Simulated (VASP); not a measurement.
## SnSeS under changes of volume

One of the cells (24.582 Å³/atom); the others are scaled copies at fixed shape and fractional positions:

```
Sn Se S
1.0
     3.73562    0.00000    0.00000
    -1.86781    3.23514    0.00000
     0.00000    0.00000    6.10212
Sn Se S
1 1 1
Direct
  0.33333 0.66667 0.00801
  0.00000 0.00000 0.74522
  0.66667 0.33333 0.24678
```

The cell comes from a database or a generator and needn't be the stable form of this composition.

- Program: VASP 6.6.1
- Functional: PBEsol
- Potentials or basis: VASP PAW PBE potentials, release 64 (Sn_d, Se, S)
- Cutoff: 520 eV
- k mesh: 8 × 8 × 4
- Occupations: gaussian, width 0.02 eV
- Spin: no spin polarisation

| volume (Å³/atom) | energy over the lowest point (meV/atom) | pressure (GPa) | gap on the mesh (eV) | largest force (eV/Å) |
| --- | --- | --- | --- | --- |
| 23.599 | ? | ? | ? | ? |
| 24.090 | 2.36 | 1.5 | 0.92 | 0.200 |
| 24.582 | 0.00 | 0.0 | 0.89 | 0.008 |
| 25.074 | 2.09 | -1.4 | 0.85 | 0.182 |
| 25.565 | 8.13 | -2.6 | 0.81 | 0.350 |

What does the run at 23.599 Å³/atom give?

Energy over the lowest point 9.69 meV/atom; pressure 3.2 GPa; gap on the mesh 0.95 eV; largest force 0.416 eV/Å.

Worked out: A Birch-Murnaghan fit of order 2 (a polynomial in V^(-2/3)) to the other rows has its minimum at 24.59 Å³/atom with B0 = V·E''(V) = 72 GPa at fixed shape and positions, which overstates the stiffness. It gives 9.57 meV/atom at 23.599 Å³/atom, against the run's 9.69, and -dE/dV = 3.2 GPa, against 3.2. A straight line through the other rows of the gap, of slope -1.87 eV per unit of ln V, extrapolates to 0.96 eV, against the run's 0.95.

Energies are extrapolated to zero smearing.

Caveats: the PAW data sets were made with another functional, which shifts forces and pressure a little; spin-orbit coupling is left out, which moves the levels of the heavy elements; this functional lacks dispersion, which binds the layers, so the pressure and a relaxed spacing across them are unreliable.

A mesh can miss the band edges.

Cost: 5 timed runs behind this (PBEsol equation of state; inputs of 3 atoms) took 31 to 50 s of wall time each (median 37 s), on one MPI rank of Intel Xeon Platinum 8259CL (Skylake/Cascade Lake). Launch command: `mpirun -np 1 vasp_std > vasp.out`. The hosts were shared, so the times are rough.
